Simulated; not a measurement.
# GaAgSe2 (I-42d): a series of runs

The runs below take GaAgSe2 through single point, with revPBE+D4.

Program: an electronic-structure code. These are calculated values, not measurements. Logs are shortened: lines on timing, memory, paths and dates and some standing lists are left out, and cuts for length are marked.

### Step 1. The structure

The structure is tetragonal, space group I-42d (No. 122). Conventional cell: a = 5.992 Å, b = 5.992 Å, c = 10.883 Å, α = 90.00°, β = 90.00°, γ = 90.00°. Around Ag (site symmetry -4) lie 4 Se at 2.66 Å. Around Se (site symmetry 2) lie 2 Ga at 2.39 Å and 2 Ag at 2.66 Å. Ga (site symmetry -4) has 4 Se at 2.39 Å as nearest neighbours.

### Step 2. Single point, revPBE+D4

Contents of input.yaml:

```yaml
crystal:
  lattice:
    - [-2.99605, 2.99605, 5.4415]
    - [2.99605, -2.99605, 5.4415]
    - [2.99605, 2.99605, -5.4415]
  atoms:
    - { symbol: Ag, position: [0.75, 0.25, 0.5] }
    - { symbol: Ag, position: [0.0, 0.0, 0.0] }
    - { symbol: Se, position: [0.1633, 0.625, 0.0383] }
    - { symbol: Se, position: [0.875, 0.8367, 0.4617] }
    - { symbol: Se, position: [0.5867, 0.125, 0.9617] }
    - { symbol: Se, position: [0.375, 0.4133, 0.5383] }
    - { symbol: Ga, position: [0.25, 0.75, 0.5] }
    - { symbol: Ga, position: [0.5, 0.5, 0.0] }
hamiltonian:
  xc: revpbe
  pseudopotentials: { kind: paw, core: small }
  dispersion: d4
kpoints:
  mp_grid: { grid: [6, 6, 6] }
scf:
  occupations: { method: fermi_dirac, width: 0.1 }
output:
  forces: true
  stress: true
  eigenvalues: true
```

Potentials or basis: built-in PAW.

On the command line:

```bash
$ dft run input.yaml --threads 4 --pin off --max-ram 10240MiB --backend cpu --events-out ev --progress --plain --runs-dir out
```

What it wrote:

```text
Warning: of Ag, Ga the run reads no dataset of the core that `hamiltonian.pseudopotentials.core` asks for: this build lists none beside the file that it uses, or the input names that file
Warning: RAYON_NUM_THREADS=4 ignored (pool sized by the plan → 4); use --threads N
Engine: dft, aarch64-unknown-linux-gnu
Pseudopotentials: kind: paw
Pseudopotential: Ag, paw, valence charge 19, recommended cutoff 420 eV (normal), Ag.paw
Pseudopotential: Se, paw, valence charge 16, recommended cutoff 420 eV (normal), Se.paw
Pseudopotential: Ga, paw, valence charge 13, recommended cutoff 420 eV (normal), Ga.paw
Functional definition: revPBE
  parameter kappa = 1.245
  parameter beta = 0.06672455060314922
  exchange = pbe_x(kappa = kappa, mu = beta*pi^2/3)
  correlation = pbe_c(beta = beta)
Crystal: 8 atoms, lattice volume = 195.378 Å³
Basis set: ecut = 420 eV, 3827 PW (Γ), exchange–correlation on 96×96×96 points (8 copies of the dense FFT grid, shifted against one another)
Bands: 77, of which v1, the nominal top of the filled ones, is band 64 counted from 1 (63 counted from 0)
Symmetry: 8 space group operations
Space group: I-42d (ITA 122), of the structure as read, at distance tolerance 5.8e-5 Å
k-points: 30 of 216 (time reversal used)
Non-local potential: Ag, projectors of the file, l = 0: 3, l = 1: 2, l = 2: 2, l = 3: 1
Non-local potential: Se, projectors of the file, l = 0: 2, l = 1: 2, l = 2: 3, l = 3: 1
Non-local potential: Ga, projectors of the file, l = 0: 2, l = 1: 2, l = 2: 3, l = 3: 1
PAW form: soft (Blöchl's): semilocal exchange-correlation on the pseudo side does not see the compensation charge
[... 27 lines left out ...]
Fermi energy:    8.545166 eV
--- Per-component energies (eV) ---
  E_band       = -2405.882122
  E_kinetic    = 1763.793454
  E_local      = -20476.417487  (includes V_loc(G=0)·N_el)
  E_nonlocal   = -1373.351603
  E_hartree    = 9714.036061
  E_xc         = -924.539201
  E_vxc        = -976.272369  (∫ρ·V_xc dr)
  E_paw        = -19468.123562  (= ΣΔE_a)
  E_vpaw       = -771.701497  (= ΣTr[D̂ρ^β])
  E_aug_tail   = -0.001938  (compensation charges beyond the density's cutoff)
  E_ewald      = -13897.770180
  E_disp       = -5.245025  (pairwise vdW)
  E_core_change = -1.127375  (= ΣΔE_core)
  E_smearing   = -0.001386  (= −TS)
  E_closure    = 0.000000  (closes the sum)
  Σ components = -44668.748242   (vs F -44668.748242, Δ=0.00e0)
--- Forces (eV/Å), atoms counted from 1 ---
  atom   1  Ag     0.00000000    -0.00000000     0.00000000
  atom   2  Ag     0.00000000     0.00000000     0.00000000
  atom   3  Se    -0.00000000    -0.53043193     0.00000000
  atom   4  Se     0.53043193     0.00000000     0.00000000
  atom   5  Se    -0.00000000     0.53043193     0.00000000
  atom   6  Se    -0.53043193    -0.00000000     0.00000000
  atom   7  Ga     0.00000000     0.00000000    -0.00000000
  atom   8  Ga     0.00000000    -0.00000000     0.00000000
  max |Σ_I F_I| component: 9.54e-18 eV/Å
--- Stress (GPa, compression-positive) ---
        0.285166       0.000000       0.000000
        0.000000       0.285166      -0.000000
        0.000000      -0.000000       0.007483
  P = ⅓ Tr σ = 0.1926 GPa (1.926 kbar)
--- Band table (eV; the first three rows and the last of 30) ---
  k-point 0: bands = ["-82.4981", "-82.4981", "-46.0289", "-46.0282", "-46.0036", "-46.0036", "-46.0032", "-46.0032", "-39.2617", "-39.2617", "-39.2617", "-39.2617", "-39.2582", "-39.2581", "-39.2579", "-39.2579", "-39.1985", "-39.1984", "-39.1983", "-39.1983", "-39.1597", "-39.1595", "-39.1593", "-39.1593", "-39.1490", "-39.1490", "-39.1489", "-39.1489", "-7.0009", "-6.9985", "-6.9985", "-6.8406", "-6.8247", "-6.8247", "-6.7702", "-6.7620", "-6.7602", "-6.7475", "-5.7408", "-4.2554", "-4.2554", "-4.1957", "0.6593", "2.8885", "3.6735", "3.7432", "3.9753", "3.9753", "4.2063", "4.3440", "4.3440", "4.5412", "4.8903", "4.8903", "4.9967", "5.0941", "5.5426", "5.6813", "6.2555", "6.2840", "6.2840", "7.8421", "7.8421", "8.0974", "8.7268", "10.6942", "11.1966", "12.5669", "12.6659", "12.6659", "13.2763", "13.5606", "13.6931", "13.6931", "15.8275", "15.8275"]
  k-point 1: bands = ["-82.4981", "-82.4981", "-46.0289", "-46.0282", "-46.0036", "-46.0036", "-46.0032", "-46.0032", "-39.2617", "-39.2617", "-39.2617", "-39.2616", "-39.2582", "-39.2581", "-39.2580", "-39.2580", "-39.1984", "-39.1984", "-39.1983", "-39.1983", "-39.1596", "-39.1595", "-39.1593", "-39.1593", "-39.1490", "-39.1490", "-39.1489", "-39.1489", "-7.0023", "-7.0009", "-6.9902", "-6.8447", "-6.8387", "-6.8260", "-6.7689", "-6.7609", "-6.7604", "-6.7484", "-5.6206", "-4.3644", "-4.2973", "-4.2102", "0.7955", "2.5866", "3.6267", "3.7540", "3.8400", "4.0780", "4.3307", "4.4599", "4.6017", "4.7018", "4.7324", "4.9404", "5.0486", "5.3014", "5.3673", "5.5178", "5.9905", "6.6105", "6.6649", "6.7460", "7.7535", "7.7721", "9.7705", "11.0018", "11.9127", "11.9337", "12.3500", "13.0455", "13.5744", "13.5897", "13.6661", "14.0568", "15.2943", "15.2945"]
  k-point 2: bands = ["-82.4981", "-82.4981", "-46.0287", "-46.0284", "-46.0035", "-46.0035", "-46.0033", "-46.0033", "-39.2617", "-39.2617", "-39.2617", "-39.2616", "-39.2581", "-39.2581", "-39.2580", "-39.2580", "-39.1984", "-39.1984", "-39.1983", "-39.1983", "-39.1595", "-39.1595", "-39.1594", "-39.1594", "-39.1490", "-39.1490", "-39.1489", "-39.1489", "-7.0051", "-7.0045", "-6.9672", "-6.8858", "-6.8368", "-6.8293", "-6.7659", "-6.7612", "-6.7581", "-6.7508", "-5.3164", "-4.6207", "-4.3621", "-4.2731", "1.1406", "2.0842", "3.5156", "3.8161", "3.8507", "4.1508", "4.3066", "4.4334", "4.4867", "4.6144", "4.8246", "4.9109", "5.1052", "5.4087", "5.4448", "5.6350", "6.4034", "6.5104", "6.7554", "7.0560", "7.4788", "7.5847", "10.3660", "10.8535", "11.6219", "11.6337", "13.0728", "13.2333", "13.2902", "13.8502", "13.9279", "14.0891", "14.9433", "15.4676"]
  k-point 29: bands = ["-82.4981", "-82.4981", "-46.0285", "-46.0285", "-46.0036", "-46.0036", "-46.0031", "-46.0031", "-39.2617", "-39.2617", "-39.2616", "-39.2616", "-39.2582", "-39.2582", "-39.2579", "-39.2579", "-39.1984", "-39.1984", "-39.1983", "-39.1983", "-39.1596", "-39.1596", "-39.1593", "-39.1593", "-39.1490", "-39.1490", "-39.1489", "-39.1489", "-7.0006", "-7.0006", "-6.9396", "-6.9396", "-6.8190", "-6.8190", "-6.7695", "-6.7695", "-6.7515", "-6.7515", "-5.0487", "-5.0487", "-4.2769", "-4.2769", "1.6722", "1.6722", "3.9047", "3.9047", "4.2114", "4.2114", "4.2816", "4.2816", "4.6805", "4.6805", "4.9354", "4.9354", "4.9739", "4.9739", "5.4105", "5.4105", "6.6828", "6.6828", "6.7758", "6.7758", "7.2418", "7.2418", "10.8819", "10.8819", "11.0748", "11.0748", "11.7563", "11.7563", "12.5662", "12.5662", "15.1590", "15.1590", "15.4997", "15.4997"]
```

Wall time 12 s (4 threads of Arm Neoverse V1, shared host); peak memory 0.8 GiB.

What came out:

```yaml
Free_energy: -44668.7482 eV
Pressure: 0.2 GPa
Largest_force: 0.530 eV/Å
Band_gap_on_the_k_mesh: 0.63 eV, direct
```

Forces on the atoms (eV/Å):
```
Ag   0.000  0.000  0.000
Ag   0.000  0.000  0.000
Se   0.000 -0.530  0.000
Se   0.530  0.000  0.000
Se   0.000  0.530  0.000
Se  -0.530  0.000  0.000
Ga   0.000  0.000  0.000
Ga   0.000  0.000  0.000
```

Caveat: the PAW data sets come from PBE, with cores solved anew for the run's functional, which leaves a small shift of forces and pressure. A hybrid or GW would open this gap; revPBE tends to underestimate it.

[end of part 1 of 2]
